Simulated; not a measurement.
# WN$_{2}$: what changed settings do

The reference input for the program (plane-wave DFT with PAW):

```yaml
crystal:
  lattice:
    - [1.4449992602, 0.8342707119, 5.46667]
    - [-1.4449992602, 0.8342707119, 5.46667]
    - [0.0, -1.6685414237, 5.46667]
  atoms:
    - { symbol: W, position: [0.0, 0.0, 0.0] }
    - { symbol: "N", position: [0.177, 0.177, 0.177] }
    - { symbol: "N", position: [0.823, 0.823, 0.823] }
basis:
  ecutwfc: 420
kpoints:
  mp_grid: { grid: [6, 6, 6] }
hamiltonian:
  xc: pbe
scf:
  occupations: { method: gaussian, width: 0.1 }
output:
  forces: true
  stress: true
  eigenvalues: true
```

Command:

```bash
dft run input.yaml --threads 1 --pin off --max-ram 1331MiB --backend cpu --events-out ev --progress --plain --runs-dir out
```

The run converges in 7 SCF iterations on 32 irreducible k-points: pressure -18.18 GPa, largest force 0.851 eV/Å, no gap.

These settings were drawn at random to show what each does; none of the numbers is a converged property of the crystal. Each trial's input is given as a difference from the reference's; energies are extrapolated to zero smearing where there is one, and pressure is positive in compression. Charged cells sit in a uniform background, and their pressures hang on that convention.

Problem. Trial 1:

```diff
 hamiltonian:
-  xc: pbe
+  xc: pbesol
 output:
-  stress: true
+  stress: false
```

How does this run end?

Solution. The run converges in 6 SCF iterations on 32 irreducible k-points: largest force 0.761 eV/Å, no gap.

Problem. Trial 2:

```diff
-basis:
-  ecutwfc: 420
+basis: {}
 hamiltonian:
-  xc: pbe
+  xc: lda
 scf:
-  occupations: { method: gaussian, width: 0.1 }
+  occupations: { method: methfessel_paxton, width: 0.03 }
+  mixing: { algorithm: broyden, preconditioner: none }
+  initial_density: { chi_scale: 0, normalization: atom }
+  max_iter: 98
```

How does this run end?

Solution. The run converges in 10 SCF iterations on 32 irreducible k-points: pressure -27.40 GPa, largest force 0.601 eV/Å, no gap.

Problem. Trial 3 (atoms moved):

```diff
 crystal:
   atoms:
-    - { symbol: W, position: [0.0, 0.0, 0.0] }
-    - { symbol: "N", position: [0.177, 0.177, 0.177] }
-    - { symbol: "N", position: [0.823, 0.823, 0.823] }
+    - { symbol: W, position: [0.1366319627, -0.1538365549, -0.0466475567], spin: 0.5 }
+    - { symbol: "N", position: [0.18412837, 0.1633013178, 0.1754199278] }
+    - { symbol: "N", position: [0.8121624553, 0.7915738701, 0.8386111689] }
-basis:
-  ecutwfc: 420
+basis: {}
 kpoints:
-  mp_grid: { grid: [6, 6, 6] }
+  mp_grid: { grid: [3, 3, 3] }
 scf:
-  occupations: { method: gaussian, width: 0.1 }
+  occupations: { method: fermi_dirac, width: "1000 K" }
+  lower_state_search: standard
+  max_iter: 80
+  convergence: { dr2_threshold: "1e-5 eV" }
 output:
+  populations: true
+magnetization:
+  spin_polarized: true
+  magnetic_field: 1
```

How does this run end?

Solution. The run converges in 28 SCF iterations on 14 irreducible k-points: pressure -21.61 GPa, largest force 2.524 eV/Å, no gap, cell moment 0.00 μB (in the typed magnetic field). It warns that the SCF threshold is loose for the forces; that the starting moments were lost; that the SCF threshold is loose for the stress.

Problem. Trial 4:

```diff
 crystal:
   atoms:
-    - { symbol: W, position: [0.0, 0.0, 0.0] }
+    - { symbol: W, position: [0.0, 0.0, 0.0], spin: 8.0 }
+total_charge: 0.25
 basis:
-  ecutwfc: 420
+  ecutwfc: 30
+  ecutrho_ratio: 10
 kpoints:
-  mp_grid: { grid: [6, 6, 6] }
+  mp_grid: { grid: [4, 6, 3], shift: [0.85, 0.85, 0.05] }
 hamiltonian:
+  dispersion: d4
 scf:
+  lower_state_search: "off"
+  max_iter: 76
 output:
+  populations: true
+magnetization:
+  spin_polarized: true
```

How does this run end?

Solution. The program refuses the input:

```text
Error: inconsistent input (basis.ecutwfc, kpoints): the smallest per-k basis, n_pw = 12 plane waves (k-point 35, counted from 0 among those solved), caps n_bands there and cannot host the net starting …
```

Problem. Trial 5:

```diff
 scf:
-  occupations: { method: gaussian, width: 0.1 }
+  occupations: { method: fermi_dirac, width: 0.041 }
```

How does this run end?

Solution. The run converges in 7 SCF iterations on 32 irreducible k-points: energy 0.05 meV per atom below the reference, pressure -18.18 GPa, largest force 0.850 eV/Å, no gap.

Problem. Trial 6:

```diff
+total_charge: -1
 basis:
-  ecutwfc: 420
+  ecutwfc: "8 Ha"
+  ecutrho_ratio: 0
 scf:
-  occupations: { method: gaussian, width: 0.1 }
+  occupations: { method: fixed }
+  mixing: { algorithm: anderson, beta: 0.52, ndim: 1, preconditioner: none }
+  max_iter: 67
```

What happens?

Solution. The program refuses the input:

```text
Error: invalid value for `basis.ecutrho_ratio`: must be in [1, 1024]; got 0
```

Next try, with these keys changed back:

```diff
 basis:
-  ecutrho_ratio: 0
```

The program refuses the input:

```text
Error: inconsistent input (scf.occupations.method, magnetization): a σ = 0 step fill (method: fixed, or a smearing width below the step floor) cannot realise an odd electron count (25) without a locked total moment — the per-k integer fill puts the same N_el/2 bands in each spin channel …
```

Problem. Trial 7:

```diff
 basis:
-  ecutwfc: 420
+  ecutwfc: 660
```

How does this run end?

Solution. The run converges in 7 SCF iterations on 32 irreducible k-points: energy 3.50 meV per atom below the reference, pressure -18.19 GPa, largest force 0.850 eV/Å, no gap.

Problem. Trial 8:

```diff
 hamiltonian:
-  xc: pbe
+  xc: revpbe
```

What happens?

Solution. The run converges in 7 SCF iterations on 32 irreducible k-points: pressure -15.92 GPa, largest force 0.895 eV/Å, no gap. Forces of revPBE on these PAW sets can be off by 10 %.